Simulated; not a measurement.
**BaCuB2O5, settings compared**

input.yaml:

```yaml
crystal:
  lattice:
    - [3.211592, 4.538819, 0.0]
    - [3.211592, -4.538819, 0.0]
    - [0.420681, 0.0, -3.910585]
  atoms:
    - { symbol: Ba, position: [0.0, 0.0, 0.0] }
    - { symbol: B, position: [0.4879, 0.8705, 0.6] }
    - { symbol: B, position: [0.1295, 0.5121, 0.4] }
    - { symbol: O, position: [0.238, 0.762, 0.5] }
    - { symbol: O, position: [0.5411, 0.0853, 0.757] }
    - { symbol: O, position: [0.9147, 0.4589, 0.243] }
    - { symbol: O, position: [0.6666, 0.7608, 0.535] }
    - { symbol: O, position: [0.2392, 0.3334, 0.465] }
    - { symbol: Cu, position: [0.5898, 0.4102, 0.5] }
  symmetry: { tolerance: 0.0003 }
kpoints:
  mp_grid: { grid: [4, 4, 5], shift: [0, 0, 0] }
magnetization:
  spin_polarized: false
scf:
  occupations: { method: fermi_dirac }
hamiltonian:
  pseudopotentials: { kind: paw }
  xc: pbe
basis:
  ecutwfc: 420
output:
  forces: true
  stress: true
  eigenvalues: true
  write_density: true
  write_potential: true
  elf: true
  volumetric_format: npy
```

The command:

```bash
dft run input.yaml --threads 1 --pin off --max-ram 2560MiB --backend cpu --events-out ev --progress --plain --runs-dir out
```

Origin of the cell: a database entry, scaled a little.

The smearing width isn't typed, so it takes its default of 0.1 eV.

Output of this run (shortened):

```
Pseudopotentials: kind: paw
Pseudopotential: Ba, paw, valence charge 10, recommended cutoff 420 eV (normal), Ba.paw
Pseudopotential: B, paw, valence charge 3, recommended cutoff 420 eV (normal), B.paw
Pseudopotential: O, paw, valence charge 6, recommended cutoff 420 eV (normal), O.paw
Pseudopotential: Cu, paw, valence charge 19, recommended cutoff 420 eV (normal), Cu.paw
Functional definition: PBE
  exchange = pbe_x(kappa = kappa, mu = beta*pi^2/3)
  correlation = pbe_c(beta = beta)
Crystal: 9 atoms, lattice volume = 114.008 Å³
Basis set: ecut = 420 eV, 2237 PW (Γ), exchange–correlation on 80×80×54 points (8 copies of the dense FFT grid, shifted against one another)
Bands: 42, of which v1, the nominal top of the filled ones, is band 33 counted from 1 (32 counted from 0)
Symmetry: 2 space group operations
[… 10 lines left out …]
Initial density: superposition of atomic densities (neutral atoms: chi_scale 0, normalization atom), corrected by the library's trained network
Functional: x = pbe(κ = 0.804, μ = 0.219515), c = pbe(β = 0.066725)
SCF iter   1: F=—  HF=-15730.820356 eV  Δρ=3.36e-3  dr2=6.76e-3
SCF iter   2: F=—  HF=-15730.825583 eV  Δρ=1.58e-3  dr2=3.06e-3  defer=7
SCF iter   3: F=—  HF=-15730.824709 eV  Δρ=7.83e-4  dr2=6.44e-4  defer=7
SCF iter   4: F=—  HF=-15730.824646 eV  Δρ=5.38e-4  dr2=2.88e-4  defer=7
SCF iter   5: F=—  HF=-15730.824634 eV  Δρ=4.76e-4  dr2=2.08e-4  defer=7
SCF iter   6: F=—  HF=-15730.824611 eV  Δρ=3.01e-4  dr2=8.63e-5  defer=7
SCF iter   7: F=—  HF=-15730.824697 eV  Δρ=1.70e-4  dr2=2.71e-5  defer=7
SCF iter   8: F=—  HF=-15730.824696 eV  Δρ=1.18e-4  dr2=1.29e-5  defer=7
SCF iter   9: F=—  HF=-15730.824694 eV  Δρ=4.02e-5  dr2=1.77e-6  defer=7
SCF iter  10: F=—  HF=-15730.824694 eV  Δρ=3.10e-5  dr2=7.00e-7  defer=7
SCF iter  11: F=-15730.824694 eV  HF=-15730.824694 eV  Δρ=3.37e-6  dr2=7.50e-9
SCF 1 converged in 11 iterations: F = -15730.824694 eV  dr2 = 7.50e-9
SCF converged after 11 iterations
Free energy (F): -15730.824694 eV
Harris-Foulkes:  -15730.824694 eV  (|F-HF|=6.02e-9)
Internal energy: -15730.698402 eV  (E = F + TS)
E sigma→0 (E₀):  -15730.761548 eV
Entropy (-TS):   -0.126292 eV (-14.032 meV/atom)
Fermi energy:    7.523997 eV
--- Per-component energies (eV) ---
  E_band       = -633.614514
  E_kinetic    = 1452.798199
  E_local      = -8707.098307  (includes V_loc(G=0)·N_el)
  E_nonlocal   = 714.160675
  E_hartree    = 3688.704815
  E_xc         = -691.606456
  E_vxc        = -798.947574  (∫ρ·V_xc dr)
  E_paw        = -7838.149016  (= ΣΔE_a)
  E_vpaw       = -671.947949  (= ΣTr[D̂ρ^β])
  E_aug_tail   = 0.012859  (compensation charges beyond the density's cutoff)
  E_ewald      = -4349.521172
  E_smearing   = -0.126292  (= −TS)
  Σ components = -15730.824694   (vs F -15730.824694, Δ=0.00e0)
--- Forces (eV/Å), atoms counted from 1 ---
  atom   1  Ba     0.000000     0.150078     0.000000
  atom   2  B     -0.615163    -0.361563     0.356903
  atom   3  B      0.615163    -0.361563    -0.356903
  atom   4  O      0.000000    -0.336490     0.000000
  atom   5  O      0.716142    -0.275374    -0.707421
  atom   6  O     -0.716142    -0.275374     0.707421
  atom   7  O      0.669258     0.388204     0.015896
  atom   8  O     -0.669258     0.388204    -0.015896
  atom   9  Cu     0.000000     0.683869     0.000000
  max |Σ_I F_I| component: 7.73e-6 eV/Å
--- Stress (GPa, compression-positive) ---
        9.948384       0.000000      -1.885376
        0.000000      10.157773       0.000000
       -1.885333       0.000000       5.244199
  P = ⅓ Tr σ = 8.4501 GPa (84.501 kbar)
```

The same input was run again with these changes:

1. `basis.ecutwfc` 420 → "500 eV"; `scf.occupations.method` fermi_dirac → tetrahedron
2. `magnetization` { spin_polarized: false } → { spin_polarized: true } (starts: small); `scf.initial_density.chi_scale` default → 0.1; typed moments: Ba1 0.2, B2 0.2, B3 0.2, O4 0.2, O5 0.2, O6 0.2, O7 0.2, O8 0.2, Cu9 0.2
3. `scf.algorithm` default → direct_min; `accuracy` default → medium
4. `scf.occupations` { method: fermi_dirac } → { method: fixed }; `scf.max_iter` default → 100

| run | end | SCF iterations | P (GPa) | max force component (eV/Å) | gap on mesh (eV) | moment (μB) | ΔE(σ→0) (meV/atom) |
| --- | --- | --- | --- | --- | --- | --- | --- |
| base | converged | 11 | 8.45 | 0.716 | – | – | 0 |
| 1 | converged | 10 | 8.42 | 0.737 | – | – | -0.54 |
| 2 | converged | 18 | 8.40 | 0.721 | 0.77 | 0.99 | -21.97 |
| 3 | converged | 6 | 8.45 | 0.716 | – | – | 0.00 |
| 4 | input refused | 0 | – | – | – | – | – |

Energies are compared only where functional, datasets, charge and starting cell are the same.

Caveats of the base run: no moments, though an odd count or open d shells may carry them; the k mesh is coarse if the cell is a metal.

Run 1: forces and stress under tetrahedra may miss the slope of the energy.
Run 2: one start, so the magnetic state may not be the lowest.

Time of the base run: 23 s of wall time on 1 CPU thread(s) of a shared host, from the program's own first density.
